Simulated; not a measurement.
# Hg: a relaxation

The task is a relaxation on Hg. The structure is shown as the input types it.

Program: an electronic-structure code. Level of theory: DFT, LDA, PAW with the program's default frozen-core files, scalar-relativistic; relaxation of cell and atoms. These are calculated values, not measurements.

### 1 Starting point

The structure is monoclinic, space group P2_1/m (No. 11). The conventional cell has a = 3.413 Å, b = 5.499 Å, c = 3.469 Å, α = 90.00°, β = 119.34°, γ = 90.00°. Hg (site symmetry m) is surrounded by 12 Hg at 3.31 to 3.48 Å.

As a file:

```cif
data_structure
_symmetry_space_group_name_H-M 'P2_1/m'
_symmetry_Int_Tables_number 11
_cell_length_a 3.4133
_cell_length_b 5.4991
_cell_length_c 3.4691
_cell_angle_alpha 90.000
_cell_angle_beta 119.340
_cell_angle_gamma 90.000
_cell_volume 56.76
loop_
_atom_site_label
_atom_site_type_symbol
_atom_site_symmetry_multiplicity
_atom_site_Wyckoff_symbol
_atom_site_fract_x
_atom_site_fract_y
_atom_site_fract_z
_atom_site_occupancy
Hg1 Hg 2 e 0.65156 0.25000 0.80423 1
```

### 2 The calculation

Input file input.yaml:

```yaml
crystal:
  lattice:
    - [3.4133030269, 0.0, 0.0]
    - [0.0, 5.49912714, 0.0]
    - [-1.6998547957, 0.0, 3.0241256614]
  atoms:
    - { symbol: Hg, position: [0.65155969, 0.25, 0.80422816] }
    - { symbol: Hg, position: [0.34844031, 0.75, 0.19577184] }
kpoints:
  mp_grid: { grid: [16, 10, 16] }
scf:
  occupations: { method: fermi_dirac, width: 0.1 }
hamiltonian:
  xc: lda
  pseudopotentials: { kind: paw }
relax:
  f_tol: 0.002
  max_steps: 80
  cell: {}
output:
  forces: true
  stress: true
```

Run with:

```bash
dft run input.yaml --threads 1 --pin off --max-ram 2560MiB --backend cpu --events-out ev --progress --plain --runs-dir out
```

The program printed:

```text
Engine: dft
Pseudopotentials: kind: paw
Pseudopotential: Hg, paw, valence charge 20, recommended cutoff 420 eV (normal), Hg.paw
Functional definition: SPW92
  exchange = slater_x
  correlation = pw_c
Crystal: 2 atoms, lattice volume = 56.763 Å³
Basis set: ecut = 420 eV, 1105 PW (Γ)
Bands: 24, of which v1, the nominal top of the filled ones, is band 20 counted from 1 (19 counted from 0)
Symmetry: 4 space group operations
Space group: P21/m (ITA 11), of the structure as read, at distance tolerance 3.8e-5 Å
k-points: 780 of 2560
Non-local potential: Hg, projectors of the file, l = 0: 3, l = 1: 2, l = 2: 2, l = 3: 1
PAW form: soft (Blöchl's): semilocal exchange-correlation on the pseudo side does not see the compensation charge
PAW frozen core: Hg, regenerated for the run's functional, and the local potential with it (the file was generated under x = pbe(κ = 0.804, μ = 0.2195149727645171), c = pbe(β = 0.06672455060314922))
PAW one-centre angular grid: Hg, 590 points (default); XC on 64 Gauss nodes
Initial density: superposition of atomic densities (neutral atoms: chi_scale 0, normalization atom), corrected by the library's trained network
Initial wavefunctions: pseudopotential atomic-orbital guess
Functional: x = slater, c = lda
SCF iter   1: F=—  HF=-27044.566276 eV  |F-HF|=—  |Δ(HF+E_count)|=         —  Δρ=4.97e-3  dr2=7.38e-3  ethr=1.77e-3  ⟨swp⟩=5.7  Hψ=70437  notcnv=0
preconditioner: auto → Kerker (q_TF=auto, 2.574 Å⁻¹)  [metal: Δε(μ)=0.013 eV  Ē_g=10.349 eV  σ=0.100 eV  W_gap=0.03  n_scr=22 (ndim 8)  ℏωp=24.1 eV  f_vac=0.009  D(μ)=0.24/eV (n_scr^D=0)]
SCF iter   2: F=—  HF=-27044.565040 eV  |F-HF|=—  |Δ(HF+E_count)|=   1.24e-3  Δρ=2.46e-3  dr2=1.20e-3  ethr=1.85e-5  ⟨swp⟩=2.1  Hψ=31846  notcnv=0
SCF iter   3: F=—  HF=-27044.564748 eV  |F-HF|=—  |Δ(HF+E_count)|=   2.92e-4  Δρ=5.71e-4  dr2=5.94e-5  ethr=3.01e-6  ⟨swp⟩=2.1  Hψ=25930  notcnv=0
SCF iter   4: F=—  HF=-27044.564752 eV  |F-HF|=—  |Δ(HF+E_count)|=   3.29e-6  Δρ=6.87e-5  dr2=3.72e-6  ethr=1.48e-7  ⟨swp⟩=2.4  Hψ=32161  notcnv=0
SCF iter   5: F=—  HF=-27044.564752 eV  |F-HF|=—  |Δ(HF+E_count)|=   2.29e-7  Δρ=2.55e-5  dr2=3.55e-7  ethr=9.29e-9  ⟨swp⟩=2.0  Hψ=28085  notcnv=0
SCF iter   6: F=-27044.564752 eV  HF=-27044.564752 eV  |F-HF|=5.93e-9  |Δ(HF+E_count)|=   2.33e-8  Δρ=5.77e-6  dr2=1.88e-8  ethr=2.50e-10  ⟨swp⟩=4.0  Hψ=62521  notcnv=0
SCF 1 converged in 6 iterations: F = -27044.564752 eV  dr2 = 1.88e-8
relax step   1: F+E_penalty+E_count = -27044.56475190 eV  Δ(F+E_penalty+E_count) = +0.000e0 eV  max|allowed force component| = 4.069e-3 eV/Å  Δτ_max = 0.0000 Å  P = -4.422 GPa  Ω = 56.763 Å³  (6 SCF iters, dr2 threshold 1.00e-7 eV, accepted)
Crystal: 2 atoms, lattice volume = 50.886 Å³
Basis set: ecut = 420 eV, 1001 PW (Γ)
Initial density: handed on by an earlier stage of this run
Initial wavefunctions: those handed on with the density
iter 1 solved again at ethr=3.67e-5 eV; its pass at ethr=3.10e-3 eV (dr2=1.47e-2 eV) is discarded
SCF iter   1: F=—  HF=-27044.724860 eV  |F-HF|=—  |Δ(HF+E_count)|=         —  Δρ=4.91e-3  dr2=1.63e-2  ethr=3.67e-5  ⟨swp⟩=1.0  Hψ=91638  notcnv=0
preconditioner: auto → Kerker (q_TF=auto, 2.621 Å⁻¹)  [metal: Δε(μ)=0.036 eV  Ē_g=10.880 eV  σ=0.100 eV  W_gap=0.09  n_scr=22 (ndim 8)  ℏωp=25.5 eV  f_vac=0.001  D(μ)=0.51/eV (n_scr^D=2)]
SCF iter   2: F=—  HF=-27044.721241 eV  |F-HF|=—  |Δ(HF+E_count)|=   3.62e-3  Δρ=2.71e-3  dr2=5.08e-3  ethr=3.67e-5  ⟨swp⟩=1.0  Hψ=18728  notcnv=0
SCF iter   3: F=—  HF=-27044.719679 eV  |F-HF|=—  |Δ(HF+E_count)|=   1.56e-3  Δρ=7.24e-4  dr2=1.63e-4  ethr=1.27e-5  ⟨swp⟩=2.1  Hψ=27284  notcnv=0
SCF iter   4: F=—  HF=-27044.719703 eV  |F-HF|=—  |Δ(HF+E_count)|=   2.41e-5  Δρ=1.61e-4  dr2=1.89e-5  ethr=4.07e-7  ⟨swp⟩=2.7  Hψ=32727  notcnv=0
SCF iter   5: F=—  HF=-27044.719701 eV  |F-HF|=—  |Δ(HF+E_count)|=   2.57e-6  Δρ=5.53e-5  dr2=1.53e-6  ethr=4.74e-8  ⟨swp⟩=2.0  Hψ=28054  notcnv=0
SCF iter   6: F=-27044.719700 eV  HF=-27044.719700 eV  |F-HF|=3.42e-8  |Δ(HF+E_count)|=   1.86e-7  Δρ=1.44e-5  dr2=1.14e-7  ethr=5.00e-10  ⟨swp⟩=4.1  Hψ=62629  notcnv=0
SCF 2 converged in 6 iterations: F = -27044.719700 eV  dr2 = 1.14e-7
relax step   2: F+E_penalty+E_count = -27044.71970046 eV  Δ(F+E_penalty+E_count) = -1.549e-1 eV  max|allowed force component| = 8.208e-3 eV/Å  Δτ_max = 0.0051 Å  P = -3.732 GPa  Ω = 50.886 Å³  energy of the carried Pulay correction = +1.118e-3 eV  (6 SCF iters, dr2 threshold 2.00e-7 eV, accepted)
Crystal: 2 atoms, lattice volume = 44.142 Å³
Basis set: ecut = 420 eV, 865 PW (Γ)
iter 1 solved again at ethr=7.06e-5 eV; its pass at ethr=3.10e-3 eV (dr2=2.82e-2 eV) is discarded
SCF iter   1: F=—  HF=-27044.823298 eV  |F-HF|=—  |Δ(HF+E_count)|=         —  Δρ=7.41e-3  dr2=3.01e-2  ethr=7.06e-5  ⟨swp⟩=1.0  Hψ=92318  notcnv=0
preconditioner: auto → Kerker (q_TF=auto, 2.684 Å⁻¹)  [metal: Δε(μ)=0.006 eV  Ē_g=11.725 eV  σ=0.100 eV  W_gap=0.01  n_scr=22 (ndim 8)  ℏωp=27.4 eV  f_vac=0.000  D(μ)=0.63/eV (n_scr^D=2)]
SCF iter   2: F=—  HF=-27044.816437 eV  |F-HF|=—  |Δ(HF+E_count)|=   6.86e-3  Δρ=4.10e-3  dr2=9.19e-3  ethr=7.06e-5  ⟨swp⟩=1.0  Hψ=18722  notcnv=0
SCF iter   3: F=—  HF=-27044.813503 eV  |F-HF|=—  |Δ(HF+E_count)|=   2.93e-3  Δρ=1.01e-3  dr2=2.44e-4  ethr=2.30e-5  ⟨swp⟩=2.2  Hψ=26986  notcnv=0
SCF iter   4: F=—  HF=-27044.813543 eV  |F-HF|=—  |Δ(HF+E_count)|=   4.03e-5  Δρ=2.01e-4  dr2=2.42e-5  ethr=6.09e-7  ⟨swp⟩=2.4  Hψ=32741  notcnv=0
SCF iter   5: F=—  HF=-27044.813541 eV  |F-HF|=—  |Δ(HF+E_count)|=   2.43e-6  Δρ=6.15e-5  dr2=1.56e-6  ethr=6.04e-8  ⟨swp⟩=2.0  Hψ=28021  notcnv=0
SCF iter   6: F=-27044.813541 eV  HF=-27044.813541 eV  |F-HF|=6.02e-8  |Δ(HF+E_count)|=   2.02e-7  Δρ=1.72e-5  dr2=1.30e-7  ethr=5.00e-10  ⟨swp⟩=4.0  Hψ=62687  notcnv=0
SCF 3 converged in 6 iterations: F = -27044.813541 eV  dr2 = 1.30e-7
relax step   3: F+E_penalty+E_count = -27044.81354068 eV  Δ(F+E_penalty+E_count) = -9.384e-2 eV  max|allowed force component| = 1.938e-2 eV/Å  Δτ_max = 0.0087 Å  P = +0.414 GPa  Ω = 44.142 Å³  energy of the carried Pulay correction = +2.563e-3 eV  (6 SCF iters, dr2 threshold 2.00e-7 eV, accepted)
[... from here on, the SCF cycles and remarks between the steps are left out ...]
relax step   4: F+E_penalty+E_count = -27044.81748450 eV  Δ(F+E_penalty+E_count) = -3.944e-3 eV  max|allowed force component| = 3.063e-3 eV/Å  Δτ_max = 0.0156 Å  P = -0.110 GPa  Ω = 44.553 Å³  energy of the carried Pulay correction = +2.469e-3 eV  (4 SCF iters, dr2 threshold 2.00e-7 eV, accepted)
relax step   5: F+E_penalty+E_count = -27044.82912932 eV  Δ(F+E_penalty+E_count) = -1.164e-2 eV  max|allowed force component| = 5.435e-2 eV/Å  Δτ_max = 0.0256 Å  P = -0.318 GPa  Ω = 44.686 Å³  energy of the carried Pulay correction = +2.439e-3 eV  (5 SCF iters, dr2 threshold 2.00e-7 eV, accepted)
relax step   6: F+E_penalty+E_count = -27044.83562143 eV  Δ(F+E_penalty+E_count) = -6.492e-3 eV  max|allowed force component| = 3.808e-2 eV/Å  Δτ_max = 0.1533 Å  P = +0.014 GPa  Ω = 44.779 Å³  energy of the carried Pulay correction = +2.418e-3 eV  (6 SCF iters, dr2 threshold 2.00e-7 eV, accepted)
relax step   7: F+E_penalty+E_count = -27044.83967526 eV  Δ(F+E_penalty+E_count) = -4.054e-3 eV  max|allowed force component| = 5.654e-3 eV/Å  Δτ_max = 0.0353 Å  P = +0.215 GPa  Ω = 44.642 Å³  energy of the carried Pulay correction = +2.449e-3 eV  (5 SCF iters, dr2 threshold 2.00e-7 eV, accepted)
relax step   8: F+E_penalty+E_count = -27044.83868849 eV  Δ(F+E_penalty+E_count) = +9.868e-4 eV  max|allowed force component| = 8.743e-2 eV/Å  Δτ_max = 0.0520 Å  P = +0.440 GPa  Ω = 44.611 Å³  energy of the carried Pulay correction = +2.456e-3 eV  (5 SCF iters, dr2 threshold 2.00e-7 eV, rejected (line search))
relax step   9: F+E_penalty+E_count = -27044.84275919 eV  Δ(F+E_penalty+E_count) = -3.084e-3 eV  max|allowed force component| = 7.361e-3 eV/Å  Δτ_max = 0.0417 Å  P = +0.150 GPa  Ω = 44.837 Å³  energy of the carried Pulay correction = +2.405e-3 eV  (8 SCF iters, accepted)
relax step  10: F+E_penalty+E_count = -27044.84558576 eV  Δ(F+E_penalty+E_count) = -2.827e-3 eV  max|allowed force component| = 9.362e-3 eV/Å  Δτ_max = 0.0283 Å  P = +0.261 GPa  Ω = 45.000 Å³  energy of the carried Pulay correction = +2.368e-3 eV  (5 SCF iters, dr2 threshold 2.00e-7 eV, accepted)
relax step  11: F+E_penalty+E_count = -27044.85121888 eV  Δ(F+E_penalty+E_count) = -5.633e-3 eV  max|allowed force component| = 1.512e-2 eV/Å  Δτ_max = 0.1500 Å  P = +0.014 GPa  Ω = 45.614 Å³  energy of the carried Pulay correction = +2.231e-3 eV  (6 SCF iters, dr2 threshold 2.00e-7 eV, accepted)
relax step  12: F+E_penalty+E_count = -27044.85791316 eV  Δ(F+E_penalty+E_count) = -6.694e-3 eV  max|allowed force component| = 1.141e-2 eV/Å  Δτ_max = 0.1052 Å  P = -0.062 GPa  Ω = 46.077 Å³  energy of the carried Pulay correction = +2.129e-3 eV  (6 SCF iters, dr2 threshold 2.00e-7 eV, accepted)
relax step  13: F+E_penalty+E_count = -27044.84807409 eV  Δ(F+E_penalty+E_count) = +9.839e-3 eV  max|allowed force component| = 1.625e-2 eV/Å  Δτ_max = 0.1031 Å  P = +0.283 GPa  Ω = 46.180 Å³  energy of the carried Pulay correction = +2.106e-3 eV  (6 SCF iters, dr2 threshold 1.52e-7 eV, rejected (line search))
relax step  14: F+E_penalty+E_count = -27044.85862092 eV  Δ(F+E_penalty+E_count) = -7.078e-4 eV  max|allowed force component| = 2.020e-2 eV/Å  Δτ_max = 0.0395 Å  P = -0.001 GPa  Ω = 46.059 Å³  energy of the carried Pulay correction = +2.133e-3 eV  (9 SCF iters, accepted)
relax step  15: F+E_penalty+E_count = -27044.85886932 eV  Δ(F+E_penalty+E_count) = -2.484e-4 eV  max|allowed force component| = 8.834e-4 eV/Å  Δτ_max = 0.0052 Å  P = +0.007 GPa  Ω = 46.095 Å³  energy of the carried Pulay correction = +2.125e-3 eV  (5 SCF iters, dr2 threshold 2.81e-8 eV, accepted)
relax step  16: F+E_penalty+E_count = -27044.85888655 eV  Δ(F+E_penalty+E_count) = -1.723e-5 eV  max|allowed force component| = 1.285e-4 eV/Å  Δτ_max = 0.0010 Å  P = -0.006 GPa  Ω = 46.119 Å³  energy of the carried Pulay correction = +2.119e-3 eV  (6 SCF iters, accepted)
relax step  17: F+E_penalty+E_count = -27044.85892005 eV  Δ(F+E_penalty+E_count) = -3.350e-5 eV  max|allowed force component| = 1.648e-3 eV/Å  Δτ_max = 0.0004 Å  P = +0.011 GPa  Ω = 46.116 Å³  energy of the carried Pulay correction = +2.120e-3 eV  (6 SCF iters, accepted)
relax step  18: F+E_penalty+E_count = -27044.85912612 eV  Δ(F+E_penalty+E_count) = -2.061e-4 eV  max|allowed force component| = 5.058e-3 eV/Å  Δτ_max = 0.0016 Å  P = -0.016 GPa  Ω = 46.174 Å³  energy of the carried Pulay correction = +2.107e-3 eV  (5 SCF iters, dr2 threshold 6.81e-9 eV, accepted)
Basis set: ecut = 420 eV, 915 PW (Γ)
iter 1 solved again at ethr=3.96e-7 eV; its pass at ethr=3.10e-3 eV (dr2=1.58e-4 eV) is discarded
SCF iter   1: F=—  HF=-27044.860427 eV  |F-HF|=—  |Δ(HF+E_count)|=         —  Δρ=7.32e-4  dr2=1.48e-4  ethr=3.96e-7  ⟨swp⟩=1.1  Hψ=108757  notcnv=0
preconditioner: auto → Kerker (q_TF=auto, 2.664 Å⁻¹)  [metal: Δε(μ)=0.006 eV  Ē_g=11.690 eV  σ=0.100 eV  W_gap=0.01  n_scr=18 (ndim 8)  ℏωp=26.8 eV  f_vac=0.000  D(μ)=0.60/eV (n_scr^D=2)]
SCF iter   2: F=—  HF=-27044.860413 eV  |F-HF|=—  |Δ(HF+E_count)|=   1.38e-5  Δρ=4.63e-4  dr2=6.25e-5  ethr=3.70e-7  ⟨swp⟩=1.0  Hψ=18720  notcnv=0
SCF iter   3: F=—  HF=-27044.860395 eV  |F-HF|=—  |Δ(HF+E_count)|=   1.84e-5  Δρ=3.99e-5  dr2=3.59e-7  ethr=1.56e-7  ⟨swp⟩=2.3  Hψ=30922  notcnv=0
SCF iter   4: F=—  HF=-27044.860403 eV  |F-HF|=—  |Δ(HF+E_count)|=   8.69e-6  Δρ=7.68e-6  dr2=2.60e-8  ethr=5.78e-11  ⟨swp⟩=4.1  Hψ=63254  notcnv=0
SCF iter   5: F=-27044.860403 eV  HF=-27044.860403 eV  |F-HF|=2.00e-10  |Δ(HF+E_count)|=   4.42e-9  Δρ=2.30e-6  dr2=2.55e-9  ethr=5.78e-11  ⟨swp⟩=3.7  Hψ=54871  notcnv=0
SCF 19 converged in 5 iterations: F = -27044.860403 eV  dr2 = 2.55e-9
relax step  19: F+E_penalty+E_count = -27044.86040324 eV  Δ(F+E_penalty+E_count) = -1.277e-3 eV  max|allowed force component| = 8.725e-3 eV/Å  Δτ_max = 0.0011 Å  P = +0.061 GPa  Ω = 46.174 Å³  energy of the carried Pulay correction = +2.107e-3 eV  (5 SCF iters, dr2 threshold 2.31e-8 eV, accepted)
Crystal: 2 atoms, lattice volume = 46.157 Å³
Basis set: ecut = 420 eV, 909 PW (Γ)
```

It took 10 min on 1 thread of Arm Neoverse V2, shared host.

### 3 What went wrong

The job was cancelled at its limit on wall time. What it printed up to there is unfinished.

The size of the job: 2 atoms, 24 bands, 19 geometry steps done, 110 SCF cycles over all loops.

Remedy: allow more time or more cores.

### 4 Results

```
quantity        value
  ending  out of time
   cause   time limit
```

**Reading.** No usable result came of this input.
